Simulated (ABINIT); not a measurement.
A calculation with ABINIT 10.8.3 (patched build) of MgAu (native input, structure from a POSCAR):

Contents of run.abi:

```
# Pseudopotentials
pp_dirpath "./"
pseudos "Au.GGA_PBE-JTH.xml, Mg.GGA_PBE-JTH.xml"

# Structure
structure "poscar:POSCAR"
natom 2

# Plane-wave basis
ecut 20.0
pawecutdg 40.0

# k points
kptopt 1
ngkpt 8 8 8
nshiftk 1
shiftk 0.0 0.0 0.0

# Exchange and correlation
ixc 11

# Bands and occupations
nband 15
occopt 3
tsmear 0.05 eV

# SCF cycle
nstep 100
tolvrs 1.0e-9

# Output
iomode 3
prtwf 0
prtden 0
prteig 0
prtebands 0
```

POSCAR

```
MgAu
1.0
    3.2590000000      0.0000000000      0.0000000000
    0.0000000000      3.2590000000      0.0000000000
    0.0000000000      0.0000000000      3.2590000000
Au Mg
1 1
Direct
    0.0000000000      0.0000000000      0.0000000000  Au
    0.5000000000      0.5000000000      0.5000000000  Mg
```

Potentials or basis: JTH PAW PBE v2.0.

Launch:

```sh
$ abinit run.abi > log 2>&1
```

Q: Write the same calculation in another form: ASE script, Cartesian positions.

A: As run:

File run.py:

```python
import json, os
import numpy as np
from ase.units import GPa
from ase.calculators.abinit import Abinit, AbinitProfile
from ase.io import read

atoms = read('MgAu.xyz')

profile = AbinitProfile(command='abinit', pp_paths=[os.path.abspath('pseudos')])
params = dict(
    pps='pawxml', xc='PBE',
    ecut=544.2277,
    pawecutdg=1088.4554,
    kptopt=1,
    ngkpt=[8, 8, 8],
    nshiftk=1,
    shiftk=[0.0, 0.0, 0.0],
    ixc=11,
    nband=15,
    occopt=3,
    tsmear=0.05,
    nstep=100,
    tolvrs=1e-09,
    prtwf=0,
    prtden=0,
)

atoms.calc = Abinit(profile=profile, directory='run', **params)
energy = atoms.get_potential_energy()
forces = atoms.get_forces()
stress = atoms.get_stress()
print(f'energy {energy:.6f} eV')
print('forces (eV/A)')
print(np.round(forces, 5))
print('stress (GPa, Voigt, tension positive)', np.round(stress / GPa, 4))
json.dump(dict(energy=energy, forces=forces.tolist(), stress=stress.tolist(), cell=atoms.cell.tolist(), frac=atoms.get_scaled_positions(wrap=False).tolist()), open('results.json', 'w'))
```

Contents of MgAu.xyz:

```xyz
2
Lattice="3.2590000000 0.0000000000 0.0000000000 0.0000000000 3.2590000000 0.0000000000 0.0000000000 0.0000000000 3.2590000000" Properties=species:S:1:pos:R:3 pbc="T T T"
Au     0.0000000000      0.0000000000      0.0000000000
Mg     1.6295000000      1.6295000000      1.6295000000
```

Potentials or basis: JTH PAW PBE v2.0.

Run with:

```console
$ python run.py
```

Both were run:

|  | native input, structure from a POSCAR | ASE script, Cartesian positions |
| --- | --- | --- |
| Pressure | 4.0 GPa | 4.0 GPa |
| Band gap on the k mesh | none (metal or under the smearing width) | none (metal or under the smearing width) |
| Valence electrons inside the program's atomic spheres | Au 9.54; Mg 8.24 | Au 9.54; Mg 8.24 |

Keys that steer only the numerical path or the files written may differ.

Run times: two timed runs behind this (PBE single point; inputs of 2 atoms) needed 26 s of wall time each, on one thread of Arm Neoverse V2. The hosts were shared with other jobs.
